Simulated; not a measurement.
# YN (Fm-3m): reference runs

How does YN come out in PBE? The cell is run as given and disturbed.

All numbers are computed with an electronic-structure code; they aren't measurements. Logs are shortened: lines on timing, memory, paths and dates and some standing lists are left out, and cuts for length are marked.

**1. The crystal as given**

It takes space group Fm-3m (No. 225, cubic). The conventional cell has a = 4.877 Å, b = 4.877 Å, c = 4.877 Å, α = 90.00°, β = 90.00°, γ = 90.00°. Y (site symmetry m-3m) has 6 N at 2.44 Å as nearest neighbours. Around N (site symmetry m-3m) lie 6 Y at 2.44 Å.

**2. Single point, PBE**

input.yaml reads:

```yaml
crystal:
  lattice:
    - [0.0, 2.4385, 2.4385]
    - [2.4385, 0.0, 2.4385]
    - [2.4385, 2.4385, 0.0]
  atoms:
    - { symbol: "Y", position: [0.0, 0.0, 0.0] }
    - { symbol: "N", position: [0.5, 0.5, 0.5] }
kpoints:
  mp_grid: { grid: [9, 9, 9] }
scf:
  occupations: { method: fermi_dirac, width: 0.05 }
hamiltonian:
  xc: pbe
  pseudopotentials: { kind: all_electron, lapw: { basis_error: 0.001 } }
output:
  forces: true
  stress: true
  eigenvalues: true
  populations: true
```

Potentials or basis: all-electron LAPW, scalar-relativistic.

Command:

```console
$ dft run input.yaml --threads 1 --pin off --max-ram 2560MiB --backend cpu --events-out ev --progress --plain --runs-dir out
```

The program printed:

```text
Warning: RAYON_NUM_THREADS=1 ignored (pool sized by the plan → 1); use --threads N
Y: projections on atomic orbitals take those of the free atom 1s2 2s2 2p6 3s2 3p6 3d10 4s2 4p6 4d1 5s2, of charge +0.00 (hamiltonian.pseudopotentials.projection_atoms)
N: projections on atomic orbitals take those of the free atom 1s2 2s2 2p3, of charge +0.00 (hamiltonian.pseudopotentials.projection_atoms)
LAPW: plane waves up to 8.028 Å⁻¹, error target 1.0e-3 eV per atom; small_component_spin mean_spin; N in spheres of 1.129 Å, 7 of its electrons in bands, Dirac shells []; Y in spheres of 1.309 Å, 29 of its electrons in bands, Dirac shells [] (how accurate: hamiltonian.pseudopotentials.lapw.basis_error, Limitations)
Engine: dft, x86_64-unknown-linux-gnu
Pseudopotentials: kind: all_electron
Pseudopotential: Y, LAPW, valence charge 29, lapw/all_electron/scalar/gaussian/Y, Koelling and Harmon's equation, gaussian nucleus
Pseudopotential: N, LAPW, valence charge 7, lapw/all_electron/scalar/gaussian/N, Koelling and Harmon's equation, gaussian nucleus
Functional definition: PBE
  parameter kappa = 0.804
  parameter beta = 0.06672455060314922
  exchange = pbe_x(kappa = kappa, mu = beta*pi^2/3)
  correlation = pbe_c(beta = beta)
Crystal: 2 atoms, lattice volume = 29.000 Å³
Basis set: ecut = 245.5211171720423 eV, 259 PW (Γ), exchange–correlation at level 2
Bands: 22, of which v1, the nominal top of the filled ones, is band 18 counted from 1 (17 counted from 0)
Symmetry: 48 space group operations
Space group: Fm-3m (ITA 225), of the structure as read, at distance tolerance 3.1e-5 Å
k-points: 35 of 729
Non-local potential: Y, projectors of the file, none
Non-local potential: N, projectors of the file, none
Initial density: superposition of atomic densities (chi_scale 0.1, normalization cell, long waves kept (reshape's long-wave potential 0.00 eV rms))
Initial wavefunctions: plane waves of lowest kinetic energy (no species holds an atomic orbital)
Functional: x = pbe(κ = 0.804, μ = 0.2195149727645171), c = pbe(β = 0.06672455060314922)
iter 1 solved again at ethr=1.44e-2 eV; its pass at ethr=1.00e-1 eV (dr2=5.20e0 eV) is discarded
SCF iter   1: F=—  HF=-93615.240966 eV  |F-HF|=—  |Δ(HF+E_count)|=         —  Δρ=1.10e-1  dr2=5.19e0  ethr=1.44e-2  ⟨swp⟩=2.0  Hψ=5122  notcnv=0
preconditioner: auto → none  [insulator: Δε(μ)=3.069 eV  Ē_g=17.758 eV  σ=0.050 eV  W_gap=1.00  n_scr=14 (ndim 8)  ℏωp=25.8 eV  f_vac=0.000  D(μ)=0.00/eV (n_scr^D=0)  ε∞_Penn≈3.1]
SCF iter   2: F=—  HF=-93614.896569 eV  |F-HF|=—  |Δ(HF+E_count)|=   3.44e-1  Δρ=8.68e-2  dr2=3.05e0  ethr=1.44e-2  ⟨swp⟩=3.0  Hψ=2292  notcnv=0
iter 3 solved again at ethr=5.57e-4 eV; its pass at ethr=8.48e-3 eV (dr2=2.01e-1 eV) is discarded
SCF iter   3: F=—  HF=-93612.883668 eV  |F-HF|=—  |Δ(HF+E_count)|=    2.01e0  Δρ=2.16e-2  dr2=2.01e-1  ethr=5.57e-4  ⟨swp⟩=2.0  Hψ=3852  notcnv=0
SCF iter   4: F=—  HF=-93613.075301 eV  |F-HF|=—  |Δ(HF+E_count)|=         —  Δρ=3.90e-2  dr2=6.88e-1  ethr=5.57e-4  ⟨swp⟩=3.0  Hψ=2590  notcnv=0
the basis was enlarged: its passes take 132.7 KiB over the memory plan, 1 of 1 planned eigensolver slots
SCF iter   5: F=—  HF=-93612.872350 eV  |F-HF|=—  |Δ(HF+E_count)|=   2.03e-1  Δρ=1.12e-2  dr2=5.64e-2  ethr=5.57e-4  ⟨swp⟩=2.0  Hψ=2308  notcnv=0
SCF iter   6: F=—  HF=-93612.855497 eV  |F-HF|=—  |Δ(HF+E_count)|=   1.69e-2  Δρ=6.72e-4  dr2=2.05e-4  ethr=1.57e-4  ⟨swp⟩=2.0  Hψ=2402  notcnv=0
SCF iter   7: F=—  HF=-93612.855380 eV  |F-HF|=—  |Δ(HF+E_count)|=   1.17e-4  Δρ=1.45e-4  dr2=9.40e-6  ethr=5.71e-7  ⟨swp⟩=2.0  Hψ=2341  notcnv=0
SCF iter   8: F=—  HF=-93612.855369 eV  |F-HF|=—  |Δ(HF+E_count)|=   1.14e-5  Δρ=1.98e-5  dr2=1.75e-7  ethr=2.61e-8  ⟨swp⟩=2.0  Hψ=2342  notcnv=0
SCF iter   9: F=-93612.855368 eV  HF=-93612.855368 eV  |F-HF|=4.22e-10  |Δ(HF+E_count)|=   4.87e-8  Δρ=6.80e-7  dr2=1.49e-10  ethr=4.85e-10  ⟨swp⟩=2.3  Hψ=2359  notcnv=0
SCF 1 converged in 9 iterations: F = -93612.855368 eV  dr2 = 1.49e-10
SCF converged after 9 iterations
Free energy (F): -93612.855368 eV
Harris-Foulkes:  -93612.855368 eV  (|F-HF|=4.22e-10)
Internal energy: -93612.855011 eV  (E = F + TS)
E sigma→0 (E₀):  -93612.855190 eV
Entropy (-TS):   -0.000357 eV (-0.179 meV/atom)
Fermi energy:    13.866496 eV
--- Per-component energies (eV) ---
  E_band       = -4326.395226
  E_kinetic    = 96490.932006
  E_xc         = -3174.480488
  E_electrostatic = -186929.306529  (all electrons and nuclei)
  E_smearing   = -0.000357  (= −TS)
  E_closure    = 0.000000  (closes the sum)
  E_atoms      = -93596.474414  (free atoms, spherical and without spin; not in F)
  Σ components = -93612.855368   (vs F -93612.855368, Δ=0.00e0)
  Basis errors (estimates in eV, not in F): energy 3.4e-4 per atom: plane waves 3.1e-4 (1.7e-4 summed), levels above the bands 2.9e-46, relativity 3.0e-8, radial functions 3.0e-5, core shells 1.5e-13; eigenvalues (radial functions only) 2.8e-6; not estimated: angular momenta, meshes, grids; target (lapw.basis_error) 1.0e-3; muffin-tin radii N 1.129 Å, Y 1.309 Å
--- Forces (eV/Å), atoms counted from 1 ---
  atom   1  Y     -0.00000000     0.00000000     0.00000000
  atom   2  N      0.00000000    -0.00000000    -0.00000000
  max |Σ_I F_I| component: 1.05e-30 eV/Å
--- Stress (GPa, compression-positive) ---
        2.978955       0.000000       0.000000
        0.000000       2.978955       0.000000
        0.000000       0.000000       2.978955
  P = ⅓ Tr σ = 2.9790 GPa (29.790 kbar)
--- Band table (eV; the first three rows and the last of 35) ---
  k-point 0: bands = ["-360.9775", "-347.4413", "-265.1495", "-265.1495", "-265.1495", "-129.7643", "-129.7643", "-129.7643", "-129.7560", "-129.7560", "-26.9993", "-6.6473", "-6.6473", "-6.6473", "0.8599", "13.7651", "13.7651", "13.7651", "16.9198", "16.9198", "16.9198", "18.0089"]
  k-point 1: bands = ["-360.9775", "-347.4413", "-265.1495", "-265.1495", "-265.1495", "-129.7643", "-129.7643", "-129.7643", "-129.7560", "-129.7560", "-26.9850", "-6.8030", "-6.6575", "-6.6575", "1.0746", "13.0199", "13.3528", "13.3528", "17.0133", "17.2225", "17.2225", "18.7027"]
  k-point 2: bands = ["-360.9775", "-347.4413", "-265.1495", "-265.1495", "-265.1495", "-129.7643", "-129.7643", "-129.7643", "-129.7560", "-129.7560", "-26.9486", "-7.1686", "-6.6830", "-6.6830", "1.6014", "11.6640", "12.5711", "12.5711", "17.3159", "18.0153", "18.0153", "20.0678"]
  k-point 34: bands = ["-360.9775", "-347.4413", "-265.1495", "-265.1495", "-265.1495", "-129.7643", "-129.7643", "-129.7643", "-129.7560", "-129.7560", "-26.8384", "-7.3496", "-7.1968", "-7.0121", "1.8017", "11.5028", "12.1637", "12.2664", "17.2728", "18.4358", "21.1822", "21.5921"]
--- Löwdin populations: 2 sites ---
  site symbol       q [e]
     0      Y     38.1939
     1      N      7.7615
  spilling = 0.000969 (of n_electrons = 46.000000)
```

It took 6.3 s on 1 thread of Intel Xeon 6975P-C (Granite Rapids), shared host; peak memory 0.29 GiB.

What came out:

```yaml
Free_energy: -93612.8554 eV
Pressure: 3.0 GPa
Band_gap_on_the_k_mesh: 0.24 eV, indirect (least direct gap 0.64 eV)
Loewdin_charges: Y +0.81; N -0.76 e
```

Caveat: an odd mesh through Γ misses points on the zone boundary, where band edges often lie.

**3. Single point, PBE (atoms moved at random, drawn with an rms of 0.05 Å)**

Edit input.yaml of step 2 so:

```diff
@@ -6,4 +6,4 @@
   atoms:
-    - { symbol: "Y", position: [0.0, 0.0, 0.0] }
-    - { symbol: "N", position: [0.5, 0.5, 0.5] }
+    - { symbol: "Y", position: [0.011927, -0.017781, 0.017732] }
+    - { symbol: "N", position: [0.490274, 0.505099, 0.508267] }
 kpoints:
```

Potentials or basis: all-electron LAPW, scalar-relativistic.

Command:

```console
$ dft run input.yaml --threads 1 --pin off --max-ram 2560MiB --backend cpu --events-out ev --progress --plain --runs-dir out
```

The program printed:

```text
Warning: RAYON_NUM_THREADS=1 ignored (pool sized by the plan → 1); use --threads N
Y: projections on atomic orbitals take those of the free atom 1s2 2s2 2p6 3s2 3p6 3d10 4s2 4p6 4d1 5s2, of charge +0.00 (hamiltonian.pseudopotentials.projection_atoms)
N: projections on atomic orbitals take those of the free atom 1s2 2s2 2p3, of charge +0.00 (hamiltonian.pseudopotentials.projection_atoms)
LAPW: plane waves up to 8.261 Å⁻¹, error target 1.0e-3 eV per atom; small_component_spin mean_spin; N in spheres of 1.098 Å, 7 of its electrons in bands, Dirac shells []; Y in spheres of 1.265 Å, 29 of its electrons in bands, Dirac shells [] (how accurate: hamiltonian.pseudopotentials.lapw.basis_error, Limitations)
[... 5 set-up lines as earlier in the session ...]
[... 52 lines left out ...]
       -0.003586       0.007201       2.694738
  P = ⅓ Tr σ = 3.1923 GPa (31.923 kbar)
--- Band table (eV; the first three rows and the last of 365) ---
  k-point 0: bands = ["-360.9821", "-347.4334", "-265.1420", "-265.1419", "-265.1409", "-129.7568", "-129.7561", "-129.7559", "-129.7485", "-129.7476", "-26.9936", "-6.6455", "-6.6432", "-6.6427", "0.8591", "13.7020", "13.7067", "13.7185", "16.9211", "16.9866", "16.9905", "17.9959"]
  k-point 1: bands = ["-360.9821", "-347.4334", "-265.1420", "-265.1419", "-265.1409", "-129.7568", "-129.7561", "-129.7559", "-129.7485", "-129.7476", "-26.9793", "-6.8003", "-6.6546", "-6.6533", "1.0739", "12.9307", "13.3168", "13.3830", "16.9766", "17.2439", "17.2779", "18.6857"]
  k-point 2: bands = ["-360.9821", "-347.4334", "-265.1420", "-265.1419", "-265.1409", "-129.7568", "-129.7561", "-129.7559", "-129.7485", "-129.7476", "-26.9428", "-7.1671", "-6.6802", "-6.6791", "1.6002", "11.6236", "12.5572", "12.5990", "17.2768", "18.0090", "18.0269", "20.0512"]
  k-point 364: bands = ["-360.9821", "-347.4334", "-265.1420", "-265.1419", "-265.1409", "-129.7568", "-129.7561", "-129.7559", "-129.7485", "-129.7476", "-26.8638", "-7.7441", "-6.8192", "-6.7472", "2.4832", "9.9487", "11.5697", "11.6744", "19.0725", "19.3771", "20.1066", "21.6831"]
--- Löwdin populations: 2 sites ---
  site symbol       q [e]
     0      Y     38.1970
     1      N      7.7587
  spilling = 0.000963 (of n_electrons = 46.000000)
```

It took 62 s on 1 thread of Intel Xeon 6975P-C (Granite Rapids), shared host; peak memory 0.65 GiB.

What came out:

```yaml
Free_energy: -93612.8496 eV
Pressure: 3.2 GPa
Largest_force: 0.163 eV/Å
Band_gap_on_the_k_mesh: 0.34 eV, indirect (least direct gap 0.70 eV)
Loewdin_charges: Y +0.80; N -0.76 e
```

Forces in eV/Å, atoms in the order of the input:
```
Y    0.053 -0.154  0.005
N   -0.053  0.154 -0.005
```

Stress tensor (GPa, compression positive):
```
2.94 0.08 0.00
0.08 3.95 0.01
0.00 0.01 2.69
```

Levels at points of the mesh, in eV from the valence-band top:
```
           k point  band 14  band 15  band 16  band 17  band 18  band 19  band 20  band 21  band 22
(0.00, 0.00, 0.00)   -20.36   -12.86    -0.02    -0.01     0.00     3.20     3.27     3.27     4.28
```

Caveat: an odd mesh through Γ misses points on the zone boundary, where band edges often lie.
